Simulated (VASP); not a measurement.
# SrTe (Pm-3m) in VASP: notebook, part 2 of 2

VASP 6.6.1. Earlier steps stand in the parts before.

## Step 4: Single point, PBEsol (strained and moved within the space group)

File INCAR:

```
PREC = Accurate
ENCUT = 520
EDIFF = 1E-7
ISMEAR = 0
SIGMA = 0.05
LREAL = F
LASPH = T
NELM = 100
ALGO = Normal
ISIF = 2
LWAVE = F
LCHARG = F
GGA = PS
NBANDS = 15
```

File KPOINTS:

```
Automatic mesh
0
Gamma
  10 10 10
```

File POSCAR:

```
SrTe
1.0
    4.0996891981      0.0000000000      0.0000000000
    0.0000000000      4.0996891981      0.0000000000
    0.0000000000      0.0000000000      4.0996891981
Sr Te
1 1
Direct
    0.0000000000      0.0000000000      0.0000000000
    0.5000000000      0.5000000000      0.5000000000
```

Potentials or basis: VASP PAW PBE potentials, release 64 (Sr_sv, Te).

Started as:

```sh
cat potpaw_PBE.64/Sr_sv/POTCAR potpaw_PBE.64/Te/POTCAR > POTCAR
mpirun -np 1 vasp_std > vasp.out
```

OUTCAR:

```text
PREC = Accurate
   ENCUT = 520
   EDIFF = 1E-7
   ISMEAR = 0
   LREAL = F
   LASPH = T
   NELM = 100
   ISIF = 2
   GGA = PS

 ion  position               nearest neighbor table
   1  0.000  0.000  0.000-   2 3.55   2 3.55   2 3.55   2 3.55   2 3.55   2 3.55   2 3.55   2 3.55

   2  0.500  0.500  0.500-   1 3.55   1 3.55   1 3.55   1 3.55   1 3.55   1 3.55   1 3.55   1 3.55

  LATTYP: Found a simple cubic cell.
 ALAT       =     4.0996891981

  Lattice vectors:

 A1 = (   4.0996891981,   0.0000000000,   0.0000000000)
 A2 = (   0.0000000000,   4.0996891981,   0.0000000000)
 A3 = (   0.0000000000,   0.0000000000,   4.0996891981)

Analysis of symmetry for initial positions (statically):
=====================================================================
 Subroutine PRICEL returns:
 Original cell was already a primitive cell.

 Routine SETGRP: Setting up the symmetry group for a
 simple cubic supercell.

 Subroutine GETGRP returns: Found 48 space group operations
 (whereof 48 operations were pure point group operations)
 out of a pool of 48 trial point group operations.

The static configuration has the point symmetry O_h .

Analysis of symmetry for dynamics (positions and initial velocities):
=====================================================================
 Subroutine PRICEL returns:
 Original cell was already a primitive cell.

 Routine SETGRP: Setting up the symmetry group for a
 simple cubic supercell.

 Subroutine GETGRP returns: Found 48 space group operations
 (whereof 48 operations were pure point group operations)
 out of a pool of 48 trial point group operations.

The dynamic configuration has the point symmetry O_h .

 Subroutine INISYM returns: Found 48 space group operations
 (whereof 48 operations are pure point group operations),
 and found     1 'primitive' translations

----------------------------------------------------------------------------------------

                                     Primitive cell

  volume of cell :      68.9053

  direct lattice vectors                    reciprocal lattice vectors
     4.099689198  0.000000000  0.000000000     0.243920930  0.000000000  0.000000000
     0.000000000  4.099689198  0.000000000     0.000000000  0.243920930  0.000000000
     0.000000000  0.000000000  4.099689198     0.000000000  0.000000000  0.243920930

  length of vectors
     4.099689198  4.099689198  4.099689198     0.243920930  0.243920930  0.243920930

  position of ions in fractional coordinates (direct lattice)
     0.000000000  0.000000000  0.000000000
     0.500000000  0.500000000  0.500000000

  ion indices of the primitive-cell ions
   primitive index   ion index
                 1           1
                 2           2

----------------------------------------------------------------------------------------

 KPOINTS: Automatic mesh

Automatic generation of k-mesh.
 Grid dimensions read from file:
[... 26 lines left out ...]
  0.400000  0.000000  0.000000      6.000000
  0.500000  0.000000  0.000000      3.000000
[... 16 lines left out ...]
  0.200000  0.100000  0.100000     24.000000
  0.300000  0.100000  0.100000     24.000000
 [... further k-points ...]
   k-points           NKPTS =     56   k-points in BZ     NKDIM =     56   number of bands    NBANDS=     15
   number of dos      NEDOS =    301   number of ions     NIONS =      2
   total plane-waves  NPLWV =  27000
   dimension x,y,z NGX =    30 NGY =   30 NGZ =   30
   dimension x,y,z NGXF=    60 NGYF=   60 NGZF=   60
   ions per type =               1   1
   NGX,Y,Z   is equivalent  to a cutoff of  12.17, 12.17, 12.17 a.u.
   NGXF,Y,Z  is equivalent  to a cutoff of  24.33, 24.33, 24.33 a.u.
 SYSTEM =  unknown system
   PREC   = accura    normal or accurate (medium, high low for compatibility)
   ISTART =      0    job   : 0-new  1-cont  2-samecut
   ICHARG =      2    charge: 1-file 2-atom 10-const
   ISPIN  =      1    spin polarized calculation?
   LNONCOLLINEAR =      F non collinear calculations
   LSORBIT =      F    spin-orbit coupling
   LASPH  =      T    aspherical Exc in radial PAW
   ENCUT  =  520.0 eV  38.22 Ry    6.18 a.u.   7.62  7.62  7.62*2*pi/ulx,y,z
   NELM   =    100;   NELMIN=  2; NELMDL= -5     # of ELM steps
   EDIFF  = 0.1E-06   stopping-criterion for ELM
   LREAL  =      F    real-space projection
   EDIFFG = 0.1E-05   stopping-criterion for IOM
   NSW    =      0    number of steps for IOM
   IBRION =     -1    ionic relax: 0-MD 1-quasi-New 2-CG
   NFREE  =      0    steps in history (QN), initial steepest desc. (CG)
   ISIF   =      2    stress and relaxation
   ISYM   =      2    0-nonsym 1-usesym 2-fastsym
   POTIM  = 0.5000    time-step for ionic-motion
   TEBEG  =    0.0;   TEEND  =   0.0 temperature during run
   PSTRESS=    0.0 pullay stress
   NELECT =      16.0000    total number of electrons
   NUPDOWN=      -1.0000    fix difference up-down
   EMIN   =  10.00;   EMAX   =-10.00  energy-range for DOS
   EFERMI =   0.00;   METHOD = LEGACY
   ISMEAR =     0;   SIGMA  =   0.05  broadening in eV -4-tet -1-fermi 0-gaus
   EFERMI_NEDOS =   21; number of points for ismear=-14 and -15
   IALGO  =     38    algorithm
   IMIX   =      4    mixing-type and parameters
     AMIX     =   0.40;   BMIX     =  1.00
     AMIX_MAG =   1.60;   BMIX_MAG =  1.00
  volume/ion in A,a.u.               =      34.45       232.50
  Fermi-wavevector in a.u.,A,eV,Ry     =   1.006230  1.901499 13.775880  1.012499
  Thomas-Fermi vector in A             =   2.138959
   LORBIT       =      0    0 simple, 1 ext, 2 COOP (PROOUT), +10 PAW based schemes
   GGA     = PS    functional components
   LHFCALC =     F    Hartree Fock is set to
   AEXX    =    0.0000 exact exchange contribution
   IVDW    =     0    specifies the selected vdW correction
   LEPSILON=     F    determine dielectric tensor
   LRPA    =     F    only Hartree local field effects (RPA)
 non-spin polarized calculation
 Gauss-broadening in eV      SIGMA  =   0.05
  energy-cutoff  :      520.00
  volume of cell :       68.91
 maximum number of plane-waves:      1870
   NGX = 15   NGY = 15   NGZ = 15

 number of electron      16.0000000 magnetization

 Free energy of the ion-electron system (eV)
  ---------------------------------------------------
  ext. energy  EPLUGINS =         0.00000000
  ---------------------------------------------------
  free energy    TOTEN  =        -8.38659471 eV

  energy without entropy =       -8.38659471  energy(sigma->0) =       -8.38659471

 E-fermi :   4.5259     XC(G=0):  -9.0520

 val. band max:        4.3276439790   @ k =   0.5000   0.5000   0.0000
 cond. band min:       4.7229146884   @ k =   0.5000   0.5000   0.0000
 fundamental gap:      0.3952707095
 Fermi energy:         4.5258507461

 k-point     1 :       0.0000    0.0000    0.0000
  band No.  band energies     occupation
      1     -31.5982      2.00000
      2     -13.5412      2.00000
      3     -13.5412      2.00000
      4     -13.5412      2.00000
      5      -6.7180      2.00000
      6       3.6068      2.00000
      7       3.6068      2.00000
      8       3.6068      2.00000
      9       5.1988      0.00000
     10       5.1988      0.00000
     11       5.8454      0.00000
     12       8.9424      0.00000
     13       8.9424      0.00000
     14       8.9424      0.00000
[... 401 lines left out ...]
      2     -13.6646      2.00000
      3     -13.5460      2.00000
      4     -13.5425      2.00000
      5      -6.2421      2.00000
      6       1.0415      2.00000
      7       3.0652      2.00000
      8       3.1580      2.00000
      9       6.0472      0.00000
     10       7.2772      0.00000
     11       7.8091      0.00000
     12       8.9987      0.00000
     13       9.2239      0.00000
     14       9.8597      0.00000
     15      10.7862      0.00000

 [... further k-points ...]

------------------------ aborting loop because EDIFF is reached ----------------------------------------

  FORCE on cell =-STRESS in cart. coord.  units (eV):
  Direction    XX          YY          ZZ          XY          YZ          ZX
  --------------------------------------------------------------------------------------
  -------------------------------------------------------------------------------------
  Total       -0.8772203     -0.8772203     -0.8772203     -0.0000000      0.0000000      0.0000000
  in kB      -20.3970083    -20.3970083    -20.3970083     -0.0000000      0.0000000      0.0000000
  external PRESSURE =     -20.3970083 kB  Pullay stress =       0.0000000 kB

 VOLUME and BASIS-vectors are now :
 -----------------------------------------------------------------------------
  energy-cutoff  :      520.00
  volume of cell :       68.91
      direct lattice vectors                 reciprocal lattice vectors
     4.099689198  0.000000000  0.000000000     0.243920930  0.000000000  0.000000000
     0.000000000  4.099689198  0.000000000     0.000000000  0.243920930  0.000000000
     0.000000000  0.000000000  4.099689198     0.000000000  0.000000000  0.243920930

 POSITION                                       TOTAL-FORCE (eV/Angst)
 -----------------------------------------------------------------------------------
      0.00000      0.00000      0.00000         0.000000      0.000000      0.000000
      2.04984      2.04984      2.04984         0.000000      0.000000      0.000000
 -----------------------------------------------------------------------------------
    total drift:                               -0.000000     -0.000000     -0.000000

  FREE ENERGIE OF THE ION-ELECTRON SYSTEM (eV)
  ---------------------------------------------------
  free  energy   TOTEN  =        -8.3865947149 eV

  energy  without entropy=       -8.3865947149  energy(sigma->0) =       -8.38659471
```

Run time: 28 s. Hardware: 1 thread of Intel Xeon Platinum 8488C (Sapphire Rapids), shared host; peak memory 0.2 GiB.

What came out:

```
Free energy            : -8.3866 eV
Pressure               : -2.0 GPa
Band gap on the k mesh : 0.40 eV, direct
```

Caveat: the PAW data sets were made with another functional, which shifts forces and pressure a little; spin-orbit coupling is left out, which moves the levels of the heavy elements.

## Step 5: Overview

| cell | k mesh | smearing | gap on the mesh (eV) | pressure (GPa) |
| --- | --- | --- | --- | --- |
| as given | 4 × 4 × 4 | gaussian 0.1 eV | 0.35 | -1.5 |
| all atoms moved at random, cell strained at random | 10 × 10 × 10 | gaussian 0.05 eV | 0.32 | -3.0 |
| strained and moved within the space group | 10 × 10 × 10 | gaussian 0.05 eV | 0.40 | -2.0 |

Alike in all rows: task single point; level PBEsol; potentials or basis VASP PAW PBE potentials, release 64 (Sr_sv, Te); no spin polarisation; cutoff (eV) 520.

Caveats: the PAW data sets were made with another functional, which shifts forces and pressure a little; spin-orbit coupling is left out, which moves the levels of the heavy elements.

Total energies depend on the potentials used, so only differences within one code and one set of settings carry meaning.
